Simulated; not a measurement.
# Y2C as a strained film

Method: DFT PBE, scalar-relativistic, plane waves, PAW. Settings: 420 eV cutoff, 12×12×2 k-mesh, Gaussian smearing of 0.10 eV, no spin polarisation.

Starting point, cell and atoms relaxed:

```xyz
9
Lattice="3.6070 0.0000 0.0000 -1.8035 3.1238 0.0000 0.0000 0.0000 18.4177" Properties=species:S:1:pos:R:3 pbc="T T T"
Y     0.0000    0.0000   13.6250
Y     0.0000    2.0825   17.0712
Y     1.8035    1.0413    1.3465
Y     0.0000    0.0000    4.7927
Y     0.0000    2.0825    7.4858
Y     1.8035    1.0413   10.9320
C     0.0000    0.0000    0.0000
C     1.8035    1.0413    6.1392
C     0.0000    2.0825   12.2785
```

The a-b plane is strained alike in both directions, as on a substrate, while c and the atoms relax within the symmetry that the strain leaves. Stress is positive in compression; energies are free energies at the smearing used, per atom. In a metal the modulus and the response of c depend on the k mesh and the smearing, and in simple metals such as Al they can be off by tens of per cent.

```tsv
strain (%)	c (Å)	σ in plane (GPa)	ΔE (meV/atom)
-6.0	18.8937	12.84	103.35
-4.0	18.7269	8.16	44.93
-2.0	18.5664	3.89	11.06
+0.0	18.4177	0.04	0.00
+2.0	18.2677	-3.38	9.90
+4.0	18.1056	-6.38	38.73
+6.0	17.9339	-8.94	84.31
```

**Question.** Get the biaxial modulus twice, from the stresses and from the energies of the innermost pair.

**Answer.** From stress: M = −Δσ/Δε = (3.89 − (-3.38)) / 0.040 = 182 GPa. Two in-plane directions each store σε/2, so the energy density is Mε²: M = (mean ΔE)/(V ε²) = 10.48 meV / (23.058 Å³ × 0.020²) × 0.16022 GPa Å³/meV = 182 GPa. The two agree.

**Question.** How well does Mε², with M from the stresses, predict the outermost points?

**Answer.** 94.3 meV predicted against 103.4 computed at -6.0 %; 94.3 meV predicted against 84.3 computed at +6.0 %. Compression costs more than stretching, the usual sign of bonds that stiffen as they shorten.

**Question.** How does c respond, and up to what thickness can a film with 1 % or 2 % misfit stay coherent on a thick substrate?

**Answer.** c answers with ε_c = −0.41 ε. In an isotropic solid that ratio is 2ν/(1 − ν), so ν = r/(2 + r) = 0.17. A film of thickness h stores Mε²h per area, 18.2 mJ/m² per nm at 1 %. The Matthews–Blakeslee balance for pure edge misfit dislocations, h = b/(8πf(1 + ν)) × (ln(h/b) + 1), with b taken as the in-plane vector a = 3.61 Å, solved by iteration, gives 4.3 nm at f = 1 % and 1.5 nm at 2 %. This is an isotropic estimate in which the moduli cancel; the real Burgers vector, glide system, anisotropy and slow kinetics can shift it by a factor of a few, mostly upward.

Wall-clock times with 9 atoms in the input, where recorded: PBE single point, 27 s; PBE cell relaxation (6 runs), 2.3 to 3.8 min each. They ran on one thread (processor not recorded). This isn't a like-for-like benchmark. The program was a development build.
